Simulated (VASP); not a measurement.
Input of a VASP 6.6.1 run:

Contents of INCAR:

```
SYSTEM = MgTe
PREC = Accurate ; ENCUT = 520
EDIFF = 1E-7 ; ISMEAR = 0
SIGMA = 0.05 ; LREAL = .False.
LASPH = .True. ; NELM = 60
ALGO = Normal ; ISIF = 2
LWAVE = .False. ; LCHARG = .False.
GGA = PE ; NBANDS = 11
```

Contents of KPOINTS:

```
Automatic mesh
0
Gamma
  10 10 10
  0 0 0
```

File POSCAR:

```
MgTe
1.0
    0.0000000000      2.9723952200      2.9723952200
    2.9723952200      0.0000000000      2.9723952200
    2.9723952200      2.9723952200      0.0000000000
Mg Te
1 1
Direct
    0.0000000000      0.0000000000      0.0000000000
    0.5000000000      0.5000000000      0.5000000000
```

Potentials or basis: VASP PAW PBE potentials, release 64 (Mg, Te).

Launch:

```sh
$ cat potpaw_PBE.64/Mg/POTCAR potpaw_PBE.64/Te/POTCAR > POTCAR
$ mpirun -np 1 vasp_std > vasp.out
```

**Question.** Estimate the pressure.

**Answer.** 0.7 GPa.

**Question.** Predict the band gap on the k mesh.

**Answer.** 0.44 eV, indirect (least direct gap 2.19 eV).

Caveat: spin-orbit coupling is left out, which moves the levels of the heavy elements. A k mesh can miss the band edges.

The PBE single point behind this (2 atoms in its input) took 12 s of wall time on one MPI rank of Intel Xeon Platinum 8488C (Sapphire Rapids). The host was shared with other jobs.
